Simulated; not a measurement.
## TlI squeezed and stretched

A database entry relaxed whole under r2SCAN (Pm-3m):

```yaml
crystal:
  lattice:
    - [4.24413, 0.00000, 0.00000]
    - [0.00000, 4.24413, 0.00000]
    - [0.00000, 0.00000, 4.24413]
  atoms:
    - { symbol: Tl, position: [0.00000, 0.00000, 0.00000] }
    - { symbol: I, position: [0.50000, 0.50000, 0.50000] }
```

The cell was scaled uniformly, its shape held, and the atoms relaxed at each volume with plane-wave PAW DFT (r2SCAN, 500 eV, 8×8×8 Γ-centred mesh, fermi-dirac occupations of width 0.020 eV; no spin, no spin-orbit coupling). One row is withheld.

```
volume (Å³/atom)  energy over the lowest (meV/atom)  pressure (GPa)
          35.931                               10.0            1.47
          36.695                                4.3            0.92
          37.460                                1.1            0.44
          38.224                                0.0            0.01
          38.988                                  ?               ?
          39.753                                3.4           -0.70
          40.517                                7.5           -0.99
```

Q: Fit the pressures of the other rows to the third-order Birch-Murnaghan form.

A: With f = [(V₀/V)^(2/3) − 1]/2 and P = 3B₀f(1 + 2f)^(5/2)[1 + 3(B₀′ − 4)f/2], least squares gives V₀ = 38.25 Å³ an atom, B₀ = 20 GPa and B₀′ = 5.1; the rows miss the fit by less than 0.01 GPa. The slope of the energies differs from these pressures by less than 0.05 GPa.

Q: What does the withheld row hold?

A: The fit gives -0.36 GPa at 38.988 Å³; the run gave -0.36 GPa and 0.8 meV an atom.

Caveats: the shape of the cell was held; 0 K, fixed nuclei; the symmetry was kept, and this need not be the phase that is stable at 0 K; one mesh for all volumes; no dispersion correction, so weakly bound layers stand too far apart; pressure is positive in compression.

Time and hardware: 8 timed runs behind this (inputs of 2 atoms) needed 2.9 to 3.6 s of wall time each (median 3.2 s), on 2 threads of AMD EPYC 9R45 (Zen 5). Launch command: `dft run input.yaml --threads 2 --pin off --max-ram 5632MiB --backend cpu --events-out ev --progress --plain --runs-dir out`. The hosts were shared, and the program was a development build.
